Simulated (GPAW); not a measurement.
Set up this calculation in GPAW 26.7.0, as an ASE script.

* Task: band structure
* Functional: LDA
* Potentials or basis: the program's PAW data sets (release 1.2.1) made for this functional
* Cutoff: 800 eV
* Basis: pw
* k mesh: 5 × 5 × 6
* Occupations: fermi-dirac, width 0.05 eV
* Spin: collinear spin, ferromagnetic start
* Starting moments: [5.0, 0.0] μB
* Maxiter: 150
* Band path: GXMGZRAZ,XR,MA
* Band points: 60

SmAs:

```
CELL_PARAMETERS angstrom
3.84854 0.00000 0.00000
0.00000 3.84854 0.00000
0.00000 0.00000 3.21047
ATOMIC_POSITIONS crystal
Sm 0.00000 0.00000 0.00000
As 0.50000 0.50000 0.50000
```

The cell comes from a database or a generator and needn't be the stable form of this composition.

One way to write it, as run:

run.py

```python
from ase import Atoms
from ase.dft.bandgap import bandgap
from ase.io import write
from ase.units import GPa
from gpaw import GPAW, PW

atoms = Atoms(['Sm', 'As'],
              cell=[[3.848538, 0.0, 0.0],
                    [0.0, 3.848538, 0.0],
                    [0.0, 0.0, 3.210465]],
              scaled_positions=[[0.0, 0.0, 0.0],
                                [0.5, 0.5, 0.5]],
              pbc=True)
atoms.set_initial_magnetic_moments([5.0, 0.0])

calc = GPAW(mode=PW(800),
            xc='LDA',
            kpts={'size': (5, 5, 6), 'gamma': True},
            occupations={'name': 'fermi-dirac', 'width': 0.05},
            nbands=24,
            convergence={'density': 1e-05, 'energy': 1e-05},
            maxiter=150,
            txt='gpaw.txt')
atoms.calc = calc
energy = atoms.get_potential_energy()
forces = atoms.get_forces()
stress = atoms.get_stress()
calc.write('gs.gpw')
write('result.traj', atoms)
print(f'Energy: {energy:.6f} eV')
print('Forces (eV/A):')
print(forces.round(4))
print('Stress (GPa):', (stress / GPa).round(3))
print('Moments:', calc.get_magnetic_moments().round(3))
print('Fermi level:', round(calc.get_fermi_level(), 4), 'eV')
print(f'Gap: {bandgap(calc)[0]:.4f} eV, direct: {bandgap(calc, direct=True)[0]:.4f} eV')

path = atoms.cell.bandpath('GXMGZRAZ,XR,MA', npoints=60, eps=1e-4)
bs_calc = calc.fixed_density(kpts=path, symmetry='off', nbands=36,
                             convergence={'bands': 'CBM+6.0', 'eigenstates': 1e-6}, txt='bands.txt')
bs = bs_calc.band_structure()
bs.write('bs.json')
print(f'Gap on the path: {bandgap(bs_calc)[0]:.4f} eV')
```

Potentials or basis: the program's PAW data sets (release 1.2.1) made for this functional, pw.

Command:

```sh
$ OMP_NUM_THREADS=1 python run.py
```

Results of the run:

| Property | Result |
| --- | --- |
| Pressure | -4.5 GPa |
| Band gap along the path | none (metal or under the smearing width) |
| Net moment | 5.67 μB per cell |
| Site moments | Sm +5.46; As -0.08 μB |

Caveat: one-centre terms of the f shell are cut off; the magnetic or orbital state may not be the lowest; spin-orbit coupling is left out, which moves the levels of the heavy elements; without U or exact exchange the f levels are misplaced, which can close gaps and shift moments and volumes.

Run time: 2.1 min on 1 thread of Arm Neoverse V2, with other jobs on the host, peak memory 0.49 GiB.
